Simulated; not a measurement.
TiAu:

```
Au Ti
1.0
     2.98648    0.00000    0.00000
    -1.49324    2.58636    0.00000
     0.00000    0.00000    4.55402
Au Ti
1 1
Direct
  0.33333 0.66667 0.50000
  0.00000 0.00000 0.00000
```

Measurements of this composition are mostly on another form, of space group No. 51.

Base run:

```yaml
Program: an electronic-structure code
Functional: RPBE
Potentials_or_basis: all-electron LAPW, scalar-relativistic
Cutoff: 238 eV (chosen from the basis error)
Basis_error_allowed: 0.001 eV/atom
k_mesh: 10 × 10 × 6
Occupations: gaussian, width 0.05 eV
Spin: no spin polarisation
```

Its results: band gap on the k mesh none (metal or under the smearing width); pressure 2.2 GPa.

The run is repeated on the same cell with these changes: functional from RPBE to PBE. What comes out?

Band gap on the k mesh none (metal or under the smearing width); pressure -1.2 GPa.

PBE binds more tightly than RPBE, so the same cell stands under less pressure.

Wall-clock times with 2 atoms in the input: PBE single point, 29 s; RPBE single point, 37 s. They ran on one thread of Arm Neoverse V2. Each time covers all that its run computed. The hosts were shared, so the times are rough. The program was a development build.
